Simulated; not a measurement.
HfOs: convergence with k mesh

HfOs:

```
Os Hf
1.0
     3.23900    0.00000    0.00000
     0.00000    3.23900    0.00000
     0.00000    0.00000    3.23900
Os Hf
1 1
Direct
  0.50000 0.50000 0.50000
  0.00000 0.00000 0.00000
```

```yaml
Program: an electronic-structure code
Task: convergence study
Functional: LDA
Potentials_or_basis: built-in PAW
Cutoff: "420 eV (not typed: the program's choice for these potentials)"
k_mesh: 3 × 3 × 3
Occupations: fermi-dirac, width 0.1 eV
Spin: no spin polarisation
```

These are the settings of the first run; the series varies k mesh, with any setting tied to it.

Hardware: 2 threads of Intel(R) Xeon(R) Processor @ 2.50GHz (Skylake/Cascade Lake), on a shared host.

The values tried are 3 × 3 × 3, 4 × 4 × 4, 5 × 5 × 5, 6 × 6 × 6, 7 × 7 × 7, 9 × 9 × 9, 11 × 11 × 11, 13 × 13 × 13, loosest first. From which on does the pressure stay within 0.1 GPa of the tightest run that finished?

From 11 × 11 × 11 on.

```csv
k mesh,"energy less the tightest run, at zero smearing (meV/atom)",pressure (GPa),gap on the mesh (eV),SCF cycles,CPU time (s),peak memory (GiB)
3 × 3 × 3,-107.60,-8.26,0.736,7,1.7,0.31
4 × 4 × 4,82.77,-7.89,0.000,7,2.1,0.31
5 × 5 × 5,-23.87,-8.33,-,6,2,0.31
6 × 6 × 6,27.93,-8.10,0.000,7,3,0.32
7 × 7 × 7,-7.22,-8.11,0.000,7,3.1,0.32
9 × 9 × 9,1.61,-8.24,0.000,7,4.3,0.34
11 × 11 × 11,0.83,-8.40,0.000,7,5.8,0.36
13 × 13 × 13,0.00,-8.47,0.000,7,8.3,0.38
```

Against the tightest run, the energy stays within 1 meV/atom from 11 × 11 × 11 on; the gap on the mesh stays within 0.01 eV from 6 × 6 × 6 on. Meshes of other sizes hit other points, so gaps and Fermi surfaces needn't settle smoothly. The tightest run that finished is the yardstick and may itself not be fully converged.

Caveat, for the tightest run too: the PAW data sets come from PBE, with cores solved anew for the run's functional, which leaves a small shift of forces and pressure. The run has no spin-orbit coupling, so splittings on Hf, Os are missing.
